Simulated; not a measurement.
A run on Zr$_{3}$Si$_{2}$ that went wrong

The input below was meant for crystalline Zr$_{3}$Si$_{2}$, with PBE, plane waves and PAW.

```yaml
crystal:
  lattice:
    - [7.10277134, 0.0, 0.0]
    - [0.0, 7.10277134, 0.0]
    - [0.0, 0.0, 3.71373656]
  atoms:
    - { symbol: Zr, position: [0.17407467, 0.67407467, 0.5] }
    - { symbol: Zr, position: [0.82592533, 0.32592533, 0.5] }
    - { symbol: Zr, position: [0.32592533, 0.17407467, 0.5] }
    - { symbol: Zr, position: [0.67407467, 0.82592533, 0.5] }
    - { symbol: Zr, position: [0.0, 0.0, 0.0] }
    - { symbol: Zr, position: [0.5, 0.5, 0.0] }
    - { symbol: Si, position: [0.62185435, 0.12185435, 0.0] }
    - { symbol: Si, position: [0.37814565, 0.87814565, 0.0] }
    - { symbol: Si, position: [0.87814565, 0.62185435, 0.0] }
    - { symbol: Si, position: [0.12185435, 0.37814565, 0.0] }
basis:
  ecutwfc: 420
kpoints:
  mp_grid: { grid: [6, 6, 10] }
hamiltonian:
  xc: pbe
scf:
  occupations: { method: fixed }
output:
  forces: true
  stress: true
  eigenvalues: true
```

Command:

```bash
dft run input.yaml --threads 2 --pin off --max-ram 5120MiB --backend cpu --events-out ev --progress --plain --runs-dir out
```

Output, shortened (HF is the Harris–Foulkes energy, dr2 the density residual in eV):

```text
Pseudopotential: Zr, paw, valence charge 12, recommended cutoff 420 eV (normal)
Pseudopotential: Si, paw, valence charge 4, recommended cutoff 420 eV (normal)
Crystal: 10 atoms, lattice volume = 187.356 Å³
Basis set: ecut = 420 eV, 3673 PW (Γ), exchange–correlation on 96×96×50 points (8 copies of the dense FFT grid, shifted against one another)
Bands: 54, of which v1, the nominal top of the filled ones, is band 44 counted from 1 (43 counted from 0)
Symmetry: 16 space group operations
Space group: P4/mbm (ITA 127), of the structure as read, at distance tolerance 5.7e-5 Å
k-points: 60 of 360
Initial density: superposition of atomic densities, corrected by the library's trained network
SCF iter   1: HF=-27654.846140 eV  Δρ=4.37e-3  dr2=6.54e-2
SCF iter   2: HF=-27654.832073 eV  Δρ=2.52e-3  dr2=2.41e-2
SCF iter   3: HF=-27654.825506 eV  Δρ=1.00e-3  dr2=5.07e-3
SCF iter   4: HF=-27654.824509 eV  Δρ=2.37e-4  dr2=1.02e-4
SCF iter   5: HF=-27654.824489 eV  Δρ=3.76e-5  dr2=3.42e-6
SCF iter   6: HF=-27654.824533 eV  Δρ=8.16e-6  dr2=9.58e-8
SCF iter   7: F=-27654.824533 eV  HF=-27654.824533 eV  Δρ=8.98e-7  dr2=1.17e-9
WARN: a fill by count may have filled part of one level: at k-index 4 the highest filled band, 13.542328 eV, and the lowest empty band, 13.542328 eV, stand 1.776e-14 eV apart, within the solve's uncertainty, 3.162e-4 eV. If they are one level, whatever splits it, however little, can move the result …
SCF 1 converged in 7 iterations: F = -27654.824533 eV  dr2 = 1.17e-9
SCF converged after 7 iterations
Free energy (F): -27654.824533 eV
E sigma→0 (E₀):  -27654.824533 eV
Fermi energy:    13.844764 eV
--- Forces (eV/Å), atoms counted from 1 ---
  atom   1  Zr    -0.00522631    -0.00522631     0.00000000
  atom   2  Zr     0.00522631     0.00522631     0.00000000
  atom   3  Zr     0.00522631    -0.00522631     0.00000000
  atom   4  Zr    -0.00522631     0.00522631     0.00000000
  atom   5  Zr     0.00000000     0.00000000     0.00000000
  atom   6  Zr     0.00000000    -0.00000000     0.00000000
  atom   7  Si     0.10955342     0.10955342     0.00000000
  atom   8  Si    -0.10955342    -0.10955342     0.00000000
  atom   9  Si    -0.10955342     0.10955342     0.00000000
  atom  10  Si     0.10955342    -0.10955342     0.00000000
--- Stress (GPa, compression-positive) ---
       -0.450990       0.000000       0.000000
        0.000000      -0.450990       0.000000
        0.000000       0.000000       1.071218
  P = ⅓ Tr σ = 0.0564 GPa (0.564 kbar)
```

Task: The run finished without an error. What is wrong all the same?

Result: The fault is fixed occupations on a metal. Bands cross the Fermi level, so no fixed count of filled bands holds at every k-point. The cure is a smearing.

The change to the input:

```diff
 scf:
-  occupations: { method: fixed }
+  occupations: { method: gaussian, width: 0.1 }
```

With the mended input the run converges and gives a largest force of 0.079 eV/Å, no gap. The faulty run's energy lay 38.8 meV per atom higher. The faulty run also carried warnings: band overlap at count; metallic iterate.

The mended run took 69 s on 2 threads of AMD EPYC (Zen 3), with other jobs on the host, peak memory 0.76 GiB.